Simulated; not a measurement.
## LDA, PBE, PBEsol and r²SCAN on MgO

```yaml
crystal:
  lattice:
    - [0.00000, 2.13515, 2.13515]
    - [2.13515, 0.00000, 2.13515]
    - [2.13515, 2.13515, 0.00000]
  atoms:
    - { symbol: Mg, position: [0.00000, 0.00000, 0.00000] }
    - { symbol: O, position: [0.50000, 0.50000, 0.50000] }
```

Atom numbers follow the list: Mg1, O2.

The cell is a measured one (Crystallography Open Database entry 9006462); the temperature and pressure of the measurement aren't taken into account, and nothing was relaxed. It was measured hot, at 1305 K.

One fixed cell is solved with several functionals by LAPW (all electrons), scalar-relativistically. A positive pressure means that the functional wants a larger cell.

Sampling and basis: a Γ-centred 11×11×11 k mesh, Fermi–Dirac smearing of 0.01 eV, basis error target 1 meV/atom, no spin polarisation.

One of the runs gave P (GPa) = -11.39, gap over the k mesh and a high-symmetry path (eV) = 4.27, lowest level at Γ above −25 eV, from the valence-band top or, without a gap, the Fermi level (eV) = -16.79. Which setting was it?
A. PBE
B. LDA
C. PBEsol
D. r²SCAN

B. The full set:
| setting | P (GPa) | gap over the k mesh and a high-symmetry path (eV) | lowest level at Γ above −25 eV, from the valence-band top or, without a gap, the Fermi level (eV) |
| --- | --- | --- | --- |
| PBE | -1.63 | 4.35 | -17.04 |
| LDA | -11.39 | 4.27 | -16.79 |
| PBEsol | -5.69 | 4.25 | -16.99 |
| r²SCAN | -7.13 | 5.22 | -17.99 |

Time and hardware: 4 timed runs behind this (inputs of 2 atoms) needed 7.2 to 9.3 s of wall time each, on one thread of Arm Neoverse V1 (where recorded). Launch command of the longest: `dft run input.yaml --threads 1 --pin off --max-ram 2048MiB --backend cpu --events-out ev --progress --plain --runs-dir out`. Some hosts were shared with other jobs. The program was a development build.
